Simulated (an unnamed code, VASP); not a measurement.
# Cr2CdS4: VASP beside the unnamed code, part 2 of 4

Aim: how closely do two programs agree when they are given the same cell, functional and k mesh? The cell is taken from a series of VASP runs on this material, whose earlier steps may have relaxed, scaled or displaced it; both programs get it as it stands. Valence electrons are named where the data sets of a main pair hold unlike numbers.

VASP 6.6.1 and the unnamed code.

So far. Step 2 (unnamed code: single point, PBEsol): The run ends at a pressure of -2.21 GPa, with forces up to 0.54 eV/Å.

## (3) VASP: single point, PBEsol

Level of this step: PBEsol, spin-polarised from a ferromagnetic start; plane waves and PAW (Cd, Cr_pv, S) (VASP).

The same cell, functional, mesh and smearing now go to VASP, with its own data sets.

Lines of VASP's logs that name or quote its potential files are left out.

INCAR

```
SYSTEM = Cr2CdS4
PREC = Accurate
ENCUT = 400
EDIFF = 1E-06
NELM = 150
ISMEAR = 0
SIGMA = 0.03
LREAL = .FALSE.
ALGO = Normal
GGA = PS
NBANDS = 81
ISPIN = 2
MAGMOM = 0 0 3 3 3 3 0 0 0 0 0 0 0 0
LMAXMIX = 4
LORBIT = 11
LWAVE = .FALSE.
LCHARG = .FALSE.
KPAR = 8
```

POSCAR

```
Cr2CdS4
1.0
    0.0000000000      5.1087000000      5.1087000000
    5.1087000000      0.0000000000      5.1087000000
    5.1087000000      5.1087000000      0.0000000000
Cd Cr S
2 4 8
Direct
    0.7500000000      0.7500000000      0.7500000000
    0.5000000000      0.5000000000      0.5000000000
    0.1250000000      0.6250000000      0.1250000000
    0.1250000000      0.1250000000      0.6250000000
    0.6250000000      0.1250000000      0.1250000000
    0.1250000000      0.1250000000      0.1250000000
    0.3607000000      0.3607000000      0.9179000000
    0.8893000000      0.3321000000      0.8893000000
    0.3607000000      0.3607000000      0.3607000000
    0.3321000000      0.8893000000      0.8893000000
    0.3607000000      0.9179000000      0.3607000000
    0.8893000000      0.8893000000      0.3321000000
    0.9179000000      0.3607000000      0.3607000000
    0.8893000000      0.8893000000      0.8893000000
```

KPOINTS

```
Automatic mesh
0
Gamma
4 4 4
0 0 0
```

Potentials, in the order of the species: Cd, Cr_pv and S (PBE family, release 64).

Run with:

```bash
mpirun -np 8 vasp_std
```

Numbers of over 12 decimals in the logs are rounded to 6 here.

The log of the run:

```text
[banner, memory and clock lines left out]
running    8 mpi-ranks, on    1 nodes
 distrk:  each k-point on    1 cores,    8 groups
 distr:  one band on    1 cores,    1 groups

 POSCAR found type information on POSCAR CdCrS
 POSCAR found :  3 types and      14 ions
|                                                                             |
|           W    W    AA    RRRRR   N    N  II  N    N   GGGG   !!!           |
|           W    W   A  A   R    R  NN   N  II  NN   N  G    G  !!!           |
|           W    W  A    A  R    R  N N  N  II  N N  N  G       !!!           |
|           W WW W  AAAAAA  RRRRR   N  N N  II  N  N N  G  GGG   !            |
|           WW  WW  A    A  R   R   N   NN  II  N   NN  G    G                |
|           W    W  A    A  R    R  N    N  II  N    N   GGGG   !!!           |
|                                                                             |
|     For optimal performance we recommend to set                             |
|       NCORE = 2 up to number-of-cores-per-socket                            |
|     NCORE specifies how many cores store one orbital (NPAR=cpu/NCORE).      |
|     This setting can greatly improve the performance of VASP for DFT.       |
|     The default, NCORE=1 might be grossly inefficient on modern             |
|     multi-core architectures or massively parallel machines. Do your        |
|     Unfortunately you need to use the default for GW and RPA                |
|     calculations (for HF NCORE is supported but not extensively tested      |
|     yet).                                                                   |
|                                                                             |

|                                                                             |
|               ----> ADVICE to this user running VASP <----                  |
|                                                                             |
|     You enforced a specific xc type in the INCAR file but a different       |
|     [... a line on the potential file left out ...]
|     I HOPE YOU KNOW WHAT YOU ARE DOING!                                     |
|                                                                             |

 LDA part: xc-table for (Slater+PW92), standard interpolation
 POSCAR, INCAR and KPOINTS ok, starting setup
 FFT: planning ... GRIDC
 FFT: planning ... GRID_SOFT
 FFT: planning ... GRID
 WAVECAR not read
 entering main loop
       N       E                     dE             d eps       ncg     rms          rms(c)
DAV:   1     0.106919967575E+04    0.10692E+04   -0.53122E+04  2896   0.120E+03
DAV:   2     0.945553183695E+01   -0.10597E+04   -0.10021E+04  2736   0.362E+02
DAV:   3    -0.935228576000E+02   -0.10298E+03   -0.10059E+03  3184   0.114E+02
DAV:   4    -0.967135998751E+02   -0.31907E+01   -0.31767E+01  3048   0.194E+01
DAV:   5    -0.967970144065E+02   -0.83415E-01   -0.83392E-01  3358   0.318E+00    0.316E+01
DAV:   6    -0.934202680921E+02    0.33767E+01   -0.74730E+01  3167   0.482E+01    0.301E+01
DAV:   7    -0.881062252125E+02    0.53140E+01   -0.30917E+01  3070   0.422E+01    0.162E+01
DAV:   8    -0.880080973292E+02    0.98128E-01   -0.40552E+00  2903   0.735E+00    0.690E+00
DAV:   9    -0.878886785028E+02    0.11942E+00   -0.74743E-01  3308   0.455E+00    0.205E+00
DAV:  10    -0.878818745355E+02    0.68040E-02   -0.13655E-01  2895   0.197E+00    0.845E-01
DAV:  11    -0.878815740359E+02    0.30050E-03   -0.12026E-02  3364   0.401E-01    0.436E-01
DAV:  12    -0.878820088934E+02   -0.43486E-03   -0.13446E-03  3139   0.141E-01    0.227E-01
DAV:  13    -0.878820988716E+02   -0.89978E-04   -0.11196E-04  3213   0.390E-02    0.119E-01
DAV:  14    -0.878821543900E+02   -0.55518E-04   -0.70796E-05  2855   0.296E-02    0.380E-02
DAV:  15    -0.878821607605E+02   -0.63705E-05   -0.18273E-05  3055   0.157E-02    0.143E-02
DAV:  16    -0.878821623545E+02   -0.15940E-05   -0.29684E-06  2418   0.555E-03    0.686E-03
DAV:  17    -0.878821635956E+02   -0.12411E-05   -0.98151E-07  1928   0.388E-03    0.348E-03
DAV:  18    -0.878821636622E+02   -0.66611E-07   -0.30169E-07  1696   0.171E-03
   1 F= -.87882164E+02 E0= -.87882164E+02  d E =-.172071E-14  mag=    12.0000
```

Parts of OUTCAR (step 3):

```text
ion  position               nearest neighbor table
   1  0.750  0.750  0.750-  14 2.47  10 2.47  12 2.47   8 2.47
   2  0.500  0.500  0.500-   9 2.47   7 2.47  11 2.47  13 2.47
   3  0.125  0.625  0.125-   7 2.42  10 2.42  12 2.42  13 2.42   9 2.42  14 2.42
   4  0.125  0.125  0.625-   8 2.42  10 2.42  11 2.42  13 2.42   9 2.42  14 2.42
   5  0.625  0.125  0.125-   7 2.42   8 2.42  11 2.42  12 2.42   9 2.42  14 2.42
   6  0.125  0.125  0.125-   7 2.42   8 2.42  10 2.42  11 2.42  12 2.42  13 2.42
   7  0.361  0.361  0.918-   3 2.42   5 2.42   6 2.42   2 2.47
   8  0.889  0.332  0.889-   4 2.42   5 2.42   6 2.42   1 2.47
   9  0.361  0.361  0.361-   3 2.42   4 2.42   5 2.42   2 2.47
  10  0.332  0.889  0.889-   3 2.42   4 2.42   6 2.42   1 2.47
  11  0.361  0.918  0.361-   4 2.42   5 2.42   6 2.42   2 2.47
  12  0.889  0.889  0.332-   3 2.42   5 2.42   6 2.42   1 2.47
  13  0.918  0.361  0.361-   3 2.42   4 2.42   6 2.42   2 2.47
  14  0.889  0.889  0.889-   3 2.42   4 2.42   5 2.42   1 2.47

  LATTYP: Found a face centered cubic cell.
 ALAT       =    10.2174000000

 Subroutine GETGRP returns: Found 48 space group operations
 (whereof 24 operations were pure point group operations)

The static configuration has the point symmetry T_d .
 The point group associated with its full space group is O_h .

 Found      8 irreducible k-points:

   k-points           NKPTS =      8   k-points in BZ     NKDIM =      8   number of bands    NBANDS=     81

   dimension x,y,z NGX =    48 NGY =   48 NGZ =   48
   dimension x,y,z NGXF=    96 NGYF=   96 NGZF=   96

   ENCUT  =  400.0 eV  29.40 Ry    5.42 a.u.  11.78 11.78 11.78*2*pi/ulx,y,z

   NELECT =     120.0000    total number of electrons

 k-points in reciprocal lattice and weights: Automatic mesh
   0.00000000  0.00000000  0.00000000       0.016
   0.25000000  0.00000000  0.00000000       0.125
   0.50000000  0.00000000  0.00000000       0.062
   0.25000000  0.25000000  0.00000000       0.094
   0.50000000  0.25000000  0.00000000       0.375
  -0.25000000  0.25000000  0.00000000       0.188
   0.50000000  0.50000000  0.00000000       0.047
  -0.25000000  0.50000000  0.25000000       0.094

 average (electrostatic) potential at core
       1 -36.6258       2 -36.6258       3 -71.3793       4 -71.3793       5 -71.3793
       6 -71.3793       7 -86.6323       8 -86.6323       9 -86.6323      10 -86.6323
      11 -86.6323      12 -86.6323      13 -86.6323      14 -86.6323

 E-fermi :   4.7625

 spin component 1
 k-point     1 :       0.0000    0.0000    0.0000
  band No.  band energies     occupation
    ...
     62       3.9425      1.00000
     63       3.9425      1.00000
     64       4.2543      1.00000
     65       4.2543      1.00000
     66       4.2543      1.00000
     67       6.7780      0.00000
     68       6.7780      0.00000
     69       6.7780      0.00000
     70       6.8813      0.00000
     71       6.8813      0.00000
    ...

 k-point     2 :       0.2500    0.0000    0.0000
  band No.  band energies     occupation
    ...
     62       3.9380      1.00000
     63       3.9462      1.00000
     64       4.1983      1.00000
     65       4.3615      1.00000
     66       4.3615      1.00000
     67       6.1625      0.00000
     68       6.4598      0.00000
     69       6.4598      0.00000
     70       6.5632      0.00000
     71       6.5632      0.00000
    ...

 k-point     3 :       0.5000    0.0000    0.0000
  band No.  band energies     occupation
    ...
     62       4.1716      1.00000
     63       4.1716      1.00000
     64       4.2023      1.00000
     65       4.2597      1.00000
     66       4.2597      1.00000
     67       5.9013      0.00000
     68       6.1924      0.00000
     69       6.1924      0.00000
     70       6.2654      0.00000
     71       6.2654      0.00000
    ...

 k-point     4 :       0.2500    0.2500    0.0000
  band No.  band energies     occupation
    ...
     62       4.0183      1.00000
     63       4.0329      1.00000
     64       4.0329      1.00000
     65       4.5155      1.00000
     66       4.5155      1.00000
     67       5.8540      0.00000
     68       6.2286      0.00000
     69       6.2286      0.00000
     70       6.2636      0.00000
     71       6.7231      0.00000
    ...

 k-point     5 :       0.5000    0.2500    0.0000
  band No.  band energies     occupation
    ...
     62       4.1251      1.00000
     63       4.1608      1.00000
     64       4.2322      1.00000
     65       4.4790      1.00000
     66       4.5387      1.00000
     67       5.7269      0.00000
     68       5.8276      0.00000
     69       5.9439      0.00000
     70       6.1638      0.00000
     71       6.3392      0.00000
    ...

 k-point     6 :      -0.2500    0.2500    0.0000
  band No.  band energies     occupation
    ...
     62       4.0242      1.00000
     63       4.0579      1.00000
     64       4.2038      1.00000
     65       4.2483      1.00000
     66       4.5971      1.00000
     67       5.9838      0.00000
     68       6.1324      0.00000
     69       6.2066      0.00000
     70       6.2411      0.00000
     71       6.2932      0.00000
    ...

  Total       -4.0350016     -4.0350016     -4.0350016      0.0000000      0.0000000      0.0000000
  in kB      -24.2433762    -24.2433762    -24.2433762      0.0000000      0.0000000      0.0000000
  external PRESSURE =     -24.2433762 kB  Pullay stress =       0.0000000 kB

  energy-cutoff  :      400.00
  volume of cell :      266.66
      direct lattice vectors                 reciprocal lattice vectors
     0.000000000  5.108700000  5.108700000    -0.097872257  0.097872257  0.097872257
     5.108700000  0.000000000  5.108700000     0.097872257 -0.097872257  0.097872257
     5.108700000  5.108700000  0.000000000     0.097872257  0.097872257 -0.097872257

 POSITION                                       TOTAL-FORCE (eV/Angst)
 -----------------------------------------------------------------------------------
      7.66305      7.66305      7.66305        -0.000000     -0.000000     -0.000000
      5.10870      5.10870      5.10870        -0.000000     -0.000000     -0.000000
      3.83152      1.27717      3.83152        -0.000000     -0.000000     -0.000000
      3.83152      3.83152      1.27717        -0.000000     -0.000000     -0.000000
      1.27717      3.83152      3.83152        -0.000000     -0.000000     -0.000000
      1.27717      1.27717      1.27717        -0.000000     -0.000000     -0.000000
      6.53198      6.53198      3.68542         0.335237      0.335237     -0.335237
      6.23977      9.08633      6.23977        -0.335237      0.335237     -0.335237
      3.68542      3.68542      3.68542        -0.335237     -0.335237     -0.335237
      9.08633      6.23977      6.23977         0.335237     -0.335237     -0.335237
      6.53198      3.68542      6.53198         0.335237     -0.335237      0.335237
      6.23977      6.23977      9.08633        -0.335237     -0.335237      0.335237
      3.68542      6.53198      6.53198        -0.335237      0.335237      0.335237
      9.08633      9.08633      9.08633         0.335237      0.335237      0.335237
 -----------------------------------------------------------------------------------
    total drift:                                0.000000      0.000000      0.000000

  FREE ENERGIE OF THE ION-ELECTRON SYSTEM (eV)
  ---------------------------------------------------
  free  energy   TOTEN  =       -87.8821636622 eV

  energy  without entropy=      -87.8821636622  energy(sigma->0) =      -87.88216366

 total charge
# of ion       s       p       d       tot
------------------------------------------
    1        0.453   0.372   9.545  10.369
    2        0.453   0.372   9.545  10.369
    3        0.280   6.281   4.062  10.623
    4        0.280   6.281   4.062  10.623
    5        0.280   6.281   4.062  10.623
    6        0.280   6.281   4.062  10.623
    7        1.321   2.389   0.000   3.710
    8        1.321   2.389   0.000   3.710
    9        1.321   2.389   0.000   3.710
   10        1.321   2.389   0.000   3.710
   11        1.321   2.389   0.000   3.710
   12        1.321   2.389   0.000   3.710
   13        1.321   2.389   0.000   3.710
   14        1.321   2.389   0.000   3.710
--------------------------------------------------
tot         12.589  44.979  35.336  92.905

 magnetization (x)
# of ion       s       p       d       tot
------------------------------------------
    1        0.015   0.015  -0.003   0.027
    2        0.015   0.015  -0.003   0.027
    3        0.038   0.040   2.845   2.922
    4        0.038   0.040   2.845   2.922
    5        0.038   0.040   2.845   2.922
    6        0.038   0.040   2.845   2.922
    7       -0.005  -0.072   0.000  -0.077
    8       -0.005  -0.072   0.000  -0.077
    9       -0.005  -0.072   0.000  -0.077
   10       -0.005  -0.072   0.000  -0.077
   11       -0.005  -0.072   0.000  -0.077
   12       -0.005  -0.072   0.000  -0.077
   13       -0.005  -0.072   0.000  -0.077
   14       -0.005  -0.072   0.000  -0.077
--------------------------------------------------
tot          0.137  -0.383  11.373  11.127

[... 6 further parts left out ...]
```

The magnetic state follows from one typed start and may not be the lowest. The gap is read on the k-mesh alone, so it is an upper bound where the band edges lie off the mesh. LASPH is off, so gradient terms of the non-spherical density inside the spheres are left out; for open d or f shells this can shift gaps and moments. The PAW data sets were made with PBE, which is usual practice but a small mismatch for other functionals.

## (4) Side by side

Known differences besides the potentials themselves: the data sets hold 144 valence electrons in the unnamed code (on its default PAW (the set named soft_2) files) and 120 in VASP; the cutoff is 420 eV in the unnamed code and 400 eV in VASP; the unnamed code makes its cores anew for this functional, VASP keeps those of its PBE data sets; VASP leaves aspherical gradient terms in its spheres out (LASPH is not set), the unnamed code keeps them; site moments are counted in spheres of each program's own size. Total energies have different zeros and are not compared.

The two programs side by side:

```
              quantity  unnamed  VASP  difference
        pressure (GPa)   -2.21  -2.42       +0.21
gap on the k mesh (eV)   0.335  0.316      +0.019
     total moment (μB)   12.00  12.00        0.00
    moment on Cr4 (μB)    2.71   2.92       -0.21
    moment on Cr3 (μB)    2.71   2.92       -0.21
    moment on Cr6 (μB)    2.71   2.92       -0.21
    moment on Cr5 (μB)    2.71   2.92       -0.21
     moment on S7 (μB)   -0.06  -0.08       +0.02
     moment on S8 (μB)   -0.06  -0.08       +0.02
    moment on S10 (μB)   -0.06  -0.08       +0.02
     moment on S9 (μB)   -0.06  -0.08       +0.02
```

Forces on 8 of the 14 atoms, those with the largest forces and the largest differences (eV/Å; atoms numbered as in POSCAR):

```
atom         unnamed x, y, z            VASP x, y, z
  S7    0.310, 0.310, -0.310    0.335, 0.335, -0.335
  S8   -0.310, 0.310, -0.310   -0.335, 0.335, -0.335
  S9  -0.310, -0.310, -0.310  -0.335, -0.335, -0.335
 S10   0.310, -0.310, -0.310   0.335, -0.335, -0.335
 S11    0.310, -0.310, 0.310    0.335, -0.335, 0.335
 S12   -0.310, -0.310, 0.310   -0.335, -0.335, 0.335
 S13    -0.310, 0.310, 0.310    -0.335, 0.335, 0.335
 S14     0.310, 0.310, 0.310     0.335, 0.335, 0.335
```

The forces differ by 19 meV/Å r.m.s., which is 7.4 % of the r.m.s. force of 0.253 eV/Å (both taken over all components). A gap on the mesh is an upper bound, since the band edges may lie between its points.

## (5) Further runs

Further runs change the set-up of one program: the unnamed code's method, potentials or start, or VASP's data sets, cutoff or form of LDA. The table gives the unnamed code less VASP for each quantity, since a change that brings one quantity closer may part another.

```
                                        run  r.m.s. force difference (meV/Å)  pressure (GPa)  gap on the k mesh (eV)  total moment (μB)
                                   as above                               19            0.21                   0.019                  0
                       cores kept as stored                               19            0.25                   0.017                  0
  unnamed's larger PAW set (cutoff 1070 eV)                               18            0.21                   0.026                  0
norm-conserving potentials (cutoff 1388 eV)                               26            0.41                    0.11                  0
```

Wall times of the further runs, in the table's order: the unnamed code 12 s, the unnamed code 39 s and the unnamed code 74 s, on 4 threads of Arm Neoverse V1, shared host.

(Continued in part 3 of 4.)

[Lines on the potential files, build, host, timing and source positions are cut from VASP's logs without a mark.]

[Logs are printed without paths, hosts, clocks, repeated set-up lines and the standing remarks that a program may print on its own settings, such as how far it seeks lower states.]

[Hosts, paths, dates, database ids (printed as entryN), source tags and the programs' standing remarks are cut or masked in the printed files.]

[VASP runs that did not converge can be left out without a line of their own.]
